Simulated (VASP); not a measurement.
**GW on GaN**

How does the gap of GaN change from the starting functional to GW? The cell is of the wurtzite type, one of the forms listed for this formula. The start is a cell from a database of measured crystal structures.

Main program and level: VASP 6.6.1; LDA; plane waves and PAW (Ga_d, N), in the first sound run; inputs show where later runs differ.

**Measured values to reproduce.**

“Studying electronic properties in GaN without electrical contacts using γ-γ vs e−-γ Perturbed Angular Correlations” (2019, pmc:6823545) quotes from earlier work for GaN, wurtzite (bulk crystal): band gap (direct gap at Gamma, earlier experiment) 3.503 ± 0.005 eV [Cited literature value; temperature and sample not stated].

The database entry behind the starting cell differs from later determinations by our own check (about 0.3 % short, ideal inner coordinate), so it need not match the best structure at ambient conditions.

## 1. Set-up

The structure is hexagonal, space group P6_3mc (No. 186). Conventional cell: a = 3.180 Å, b = 3.180 Å, c = 5.166 Å, α = 90.00°, β = 90.00°, γ = 120.00°. Nearest to Ga lie 4 N at 1.94 to 1.95 Å. Nearest to N lie 4 Ga at 1.94 to 1.95 Å. Farther neighbours and most contacts between anions are not listed.

## 2. Relaxation

The atoms are relaxed first inside the given cell, which is kept (ISIF = 2), since band edges depend on the positions.

Input file INCAR:

```
SYSTEM = GaN
PREC = Accurate
ENCUT = 520
EDIFF = 1E-06
NELM = 100
ISMEAR = 0
SIGMA = 0.05
LREAL = .FALSE.
ALGO = Normal
GGA = CA
NBANDS = 24
LWAVE = .FALSE.
LCHARG = .FALSE.
KPAR = 8
IBRION = 2
NSW = 60
ISIF = 2
EDIFFG = -0.01
```

Input file POSCAR:

```
GaN
1.0
    3.1800000000      0.0000000000      0.0000000000
   -1.5900000000      2.7539607840      0.0000000000
    0.0000000000      0.0000000000      5.1660000000
Ga N
2 2
Direct
    0.6666666667      0.3333333333      0.5000000000
    0.3333333333      0.6666666667      0.0000000000
    0.6666666667      0.3333333333      0.8750000000
    0.3333333333      0.6666666667      0.3750000000
```

Input file KPOINTS:

```
Automatic mesh
0
Gamma
7 7 4
0 0 0
```

The projector-augmented-wave data sets are Ga_d and N (PBE family, release 64).

On the command line:

```
mpirun -np 8 vasp_std
```

The program printed:

```text
[banner, memory and clock lines left out]
running    8 mpi-ranks, on    1 nodes
 distrk:  each k-point on    1 cores,    8 groups
 distr:  one band on    1 cores,    1 groups

 POSCAR found type information on POSCAR GaN
 POSCAR found :  2 types and       4 ions
|                                                                             |
|           W    W    AA    RRRRR   N    N  II  N    N   GGGG   !!!           |
|           W    W   A  A   R    R  NN   N  II  NN   N  G    G  !!!           |
|           W    W  A    A  R    R  N N  N  II  N N  N  G       !!!           |
|           W WW W  AAAAAA  RRRRR   N  N N  II  N  N N  G  GGG   !            |
|           WW  WW  A    A  R   R   N   NN  II  N   NN  G    G                |
|           W    W  A    A  R    R  N    N  II  N    N   GGGG   !!!           |
|                                                                             |
|     For optimal performance we recommend to set                             |
|       NCORE = 2 up to number-of-cores-per-socket                            |
|     NCORE specifies how many cores store one orbital (NPAR=cpu/NCORE).      |
|     This setting can greatly improve the performance of VASP for DFT.       |
|     The default, NCORE=1 might be grossly inefficient on modern             |
|     multi-core architectures or massively parallel machines. Do your        |
|     Unfortunately you need to use the default for GW and RPA                |
|     calculations (for HF NCORE is supported but not extensively tested      |
|     yet).                                                                   |
|                                                                             |

|                                                                             |
|               ----> ADVICE to this user running VASP <----                  |
|                                                                             |
|     You enforced a specific xc type in the INCAR file but a different       |
|     [... a line on the potential file left out ...]
|     I HOPE YOU KNOW WHAT YOU ARE DOING!                                     |
|                                                                             |

 LDA part: xc-table for (Slater(with rela. corr.)+CA(PZ))
 , standard interpolation
 POSCAR, INCAR and KPOINTS ok, starting setup
 FFT: planning ... GRIDC
 FFT: planning ... GRID_SOFT
 FFT: planning ... GRID
 WAVECAR not read
 entering main loop
       N       E                     dE             d eps       ncg     rms          rms(c)
DAV:   1     0.263940396871E+03    0.26394E+03   -0.18351E+04  1280   0.282E+03
DAV:   2    -0.547363945852E+00   -0.26449E+03   -0.25276E+03  1304   0.510E+02
DAV:   3    -0.309068410553E+02   -0.30359E+02   -0.30137E+02  1352   0.142E+02
DAV:   4    -0.318021178464E+02   -0.89528E+00   -0.89413E+00  1560   0.272E+01
DAV:   5    -0.318175515578E+02   -0.15434E-01   -0.15432E-01  1344   0.317E+00    0.104E+01
DAV:   6    -0.280098366551E+02    0.38077E+01   -0.11584E+01  2024   0.555E+01    0.306E+00
DAV:   7    -0.280654352543E+02   -0.55599E-01   -0.14721E+00  1184   0.925E+00    0.264E+00
DAV:   8    -0.280300359250E+02    0.35399E-01   -0.29345E-01  1976   0.632E+00    0.106E+00
DAV:   9    -0.280053231524E+02    0.24713E-01   -0.93876E-02  1888   0.488E+00    0.331E-01
DAV:  10    -0.280061226382E+02   -0.79949E-03   -0.60260E-03  1408   0.709E-01    0.855E-02
DAV:  11    -0.280059155538E+02    0.20708E-03   -0.12481E-03  1816   0.633E-01    0.370E-02
DAV:  12    -0.280059266531E+02   -0.11099E-04   -0.13532E-04  1264   0.848E-02    0.403E-02
DAV:  13    -0.280059248443E+02    0.18088E-05   -0.54670E-05  1792   0.656E-02    0.194E-02
DAV:  14    -0.280059241624E+02    0.68180E-06   -0.65956E-06  1232   0.199E-02
   1 F= -.28005924E+02 E0= -.28005924E+02  d E =-.280059E+02
 curvature:   0.00 expect dE= 0.000E+00 dE for cont linesearch  0.000E+00
 trial: gam= 0.00000 g(F)=  0.310E-02 g(S)=  0.000E+00 ort = 0.000E+00 (trialstep = 0.100E+01)
 search vector abs. value=  0.310E-02
 bond charge predicted
       N       E                     dE             d eps       ncg     rms          rms(c)
DAV:   1    -0.280056878513E+02    0.23699E-03   -0.59158E-01  1152   0.546E+00    0.885E-02
DAV:   2    -0.280072286956E+02   -0.15408E-02   -0.16468E-02  1384   0.114E+00    0.432E-02
DAV:   3    -0.280072211073E+02    0.75883E-05   -0.43344E-04  1488   0.194E-01    0.247E-02
DAV:   4    -0.280072035161E+02    0.17591E-04   -0.57815E-05  1544   0.879E-02    0.505E-03
DAV:   5    -0.280072051427E+02   -0.16266E-05   -0.17545E-05  1256   0.317E-02    0.456E-03
DAV:   6    -0.280072050374E+02    0.10532E-06   -0.22468E-07   760   0.826E-03
   2 F= -.28007205E+02 E0= -.28007205E+02  d E =-.128087E-02
 trial-energy change:   -0.001281  1 .order   -0.001301   -0.003101    0.000500
 step:   0.8571(harm=  0.8612)  dis= 0.00524  next Energy=   -28.007241 (dE=-0.132E-02)
 bond charge predicted
       N       E                     dE             d eps       ncg     rms          rms(c)
DAV:   1    -0.280072080506E+02   -0.29079E-05   -0.12022E-02  1152   0.778E-01    0.126E-02
DAV:   2    -0.280072406183E+02   -0.32568E-04   -0.34696E-04  1456   0.165E-01    0.606E-03
DAV:   3    -0.280072405927E+02    0.25589E-07   -0.99296E-06  1432   0.281E-02
   3 F= -.28007241E+02 E0= -.28007241E+02  d E =-.131643E-02
 curvature:  -0.43 expect dE=-0.271E-07 dE for cont linesearch -0.271E-07
 trial: gam=-0.00449 g(F)=  0.630E-07 g(S)=  0.000E+00 ort = 0.140E-04 (trialstep = 0.971E+00)
 search vector abs. value=  0.101E-09
 reached required accuracy - stopping structural energy minimisation
```

Elapsed: 7.6 s, on 8 MPI ranks of AMD EPYC 7R43, shared host; peak memory 1.2 GiB; 56 s of CPU time.

Lines that name or quote the potential files are left out of all logs, and their timing lines are given in words.

OUTCAR, selected parts (step 2):

```text
ion  position               nearest neighbor table
   1  0.667  0.333  0.500-   3 1.94   4 1.95   4 1.95   4 1.95
   2  0.333  0.667  0.000-   4 1.94   3 1.95   3 1.95   3 1.95
   3  0.667  0.333  0.875-   1 1.94   2 1.95   2 1.95   2 1.95
   4  0.333  0.667  0.375-   2 1.94   1 1.95   1 1.95   1 1.95

  LATTYP: Found a hexagonal cell.
 ALAT       =     3.1800000000
 C/A-ratio  =     1.6245283019

 Subroutine GETGRP returns: Found 12 space group operations
 (whereof  6 operations were pure point group operations)

The static configuration has the point symmetry C_3v.
 The point group associated with its full space group is C_6v.

 Found     24 irreducible k-points:

   k-points           NKPTS =     24   k-points in BZ     NKDIM =     24   number of bands    NBANDS=     24

   dimension x,y,z NGX =    24 NGY =   24 NGZ =   40
   dimension x,y,z NGXF=    48 NGYF=   48 NGZF=   80

   ENCUT  =  520.0 eV  38.22 Ry    6.18 a.u.   5.91  5.91  9.61*2*pi/ulx,y,z

   NELECT =      36.0000    total number of electrons

 k-points in reciprocal lattice and weights: Automatic mesh
   0.00000000  0.00000000  0.00000000       0.005
   0.14285714  0.00000000  0.00000000       0.031
   0.28571429 -0.00000000  0.00000000       0.031
   0.42857143  0.00000000  0.00000000       0.031
   0.14285714  0.14285714  0.00000000       0.031
   0.28571429  0.14285714  0.00000000       0.061
   0.42857143  0.14285714  0.00000000       0.031
   0.28571429  0.28571429  0.00000000       0.031
   0.00000000  0.00000000  0.25000000       0.010
[...]
0.42857143  0.14285714  0.50000000       0.031
   0.28571429  0.28571429  0.50000000       0.031

 average (electrostatic) potential at core
       1 -63.0837       2 -63.0837       3 -62.0024       4 -62.0024

 E-fermi :   5.3728

 k-point     1 :       0.0000    0.0000    0.0000
  band No.  band energies     occupation
    ...
     14       4.0151      2.00000
     15       4.0151      2.00000
     16       5.0527      2.00000
     17       5.0823      2.00000
     18       5.0823      2.00000
     19       7.0756      0.00000
     20       9.2778      0.00000
     21      14.1884      0.00000
     22      14.8344      0.00000
     23      14.8344      0.00000
    ...

 k-point     2 :       0.1429    0.0000    0.0000
  band No.  band energies     occupation
    ...
     14       2.6750      2.00000
     15       3.6130      2.00000
     16       3.6992      2.00000
     17       4.8389      2.00000
     18       4.8974      2.00000
     19       8.2910      0.00000
     20      10.3204      0.00000
     21      13.3877      0.00000
     22      14.0149      0.00000
     23      15.3129      0.00000
    ...

 k-point     3 :       0.2857   -0.0000    0.0000
  band No.  band energies     occupation
    ...
     14       0.5229      2.00000
     15       1.7324      2.00000
     16       2.8565      2.00000
     17       4.1327      2.00000
     18       4.4575      2.00000
     19       9.6552      0.00000
     20      10.8604      0.00000
     21      12.0760      0.00000
     22      13.4310      0.00000
     23      15.2018      0.00000
    ...

  Total       -1.1743588     -1.1743588     -0.8936033      0.0000000      0.0000000     -0.0000000
  in kB      -41.5883907    -41.5883907    -31.6457986      0.0000000      0.0000000     -0.0000000
  external PRESSURE =     -38.2741934 kB  Pullay stress =       0.0000000 kB

  energy-cutoff  :      520.00
  volume of cell :       45.24
      direct lattice vectors                 reciprocal lattice vectors
     3.180000000  0.000000000  0.000000000     0.314465409  0.181556688  0.000000000
    -1.590000000  2.753960784  0.000000000     0.000000000  0.363113377  0.000000000
     0.000000000  0.000000000  5.166000000     0.000000000  0.000000000  0.193573364

 POSITION                                       TOTAL-FORCE (eV/Angst)
 -----------------------------------------------------------------------------------
      1.59000      0.91799      2.57776        -0.000000     -0.000000     -0.000571
     -0.00000      1.83597      5.16076         0.000000     -0.000000     -0.000571
      1.59000      0.91799      4.52549         0.000000      0.000000      0.000571
     -0.00000      1.83597      1.94249        -0.000000     -0.000000      0.000571
 -----------------------------------------------------------------------------------
    total drift:                               -0.000001     -0.000001     -0.002832

  FREE ENERGIE OF THE ION-ELECTRON SYSTEM (eV)
  ---------------------------------------------------
  free  energy   TOTEN  =       -28.0072405927 eV

  energy  without entropy=      -28.0072405927  energy(sigma->0) =      -28.00724059

 reached required accuracy - stopping structural energy minimisation

[... 3 further parts left out ...]
```

CONTCAR:

```
GaN
   1.00000000000000
     3.1800000000000002    0.0000000000000000    0.0000000000000000
    -1.5900000000000001    2.7539607840000002    0.0000000000000000
     0.0000000000000000    0.0000000000000000    5.1660000000000004
  Ga              N
     2     2
Direct
     0.6666666667000030    0.3333333332999970    0.4989852931762767
     0.3333333332999970    0.6666666667000030    0.9989852931762767
     0.6666666667000030    0.3333333332999970    0.8760147068237233
     0.3333333332999970    0.6666666667000030    0.3760147068237233
```

The PAW data sets were made with PBE, though LDA sets exist; this is a small mismatch. The run keeps the 12 symmetry operations of its start, so it cannot find a distortion of lower symmetry.

Step by step:

```
step  energy less that of the first step (eV)  largest force (eV/Å)
   1                                   0.0000                0.1268
   2                                  -0.0013                0.0204
   3                                  -0.0013                0.0006
```

The relaxed structure:

```xyz
4
Lattice="3.1800 0.0000 0.0000 -1.5900 2.7540 0.0000 0.0000 0.0000 5.1660" Properties=species:S:1:pos:R:3 pbc="T T T"
Ga    1.5900    0.9180    2.5778
Ga    0.0000    1.8360   -0.0052
N     1.5900    0.9180    4.5255
N     0.0000    1.8360    1.9425
```

Numbers from this step:

- free energy (TOTEN): -28.01 eV
- Fermi energy: 5.373 eV
- pressure: -3.827 GPa

At LDA, with these data sets, the largest force is down to 5.7e-4 eV/Å.

(Part 1 of 4 ends here.)

[Lines on the potential files, build, host, timing and source positions are cut from VASP's logs without a mark.]

[Logs are printed without paths, hosts, clocks, repeated set-up lines and the standing remarks that a program may print on its own settings, such as how far it seeks lower states.]

[Hosts, paths, dates, database ids (printed as entryN), source tags and the programs' standing remarks are cut or masked in the printed files.]

[Pressures printed for these runs are not shown converged in the cutoff: they can be off by several GPa and have the wrong sign.]

[In band tables of VASP the shares of atoms and orbitals are scaled to a sum of 1 inside the atoms' spheres.]
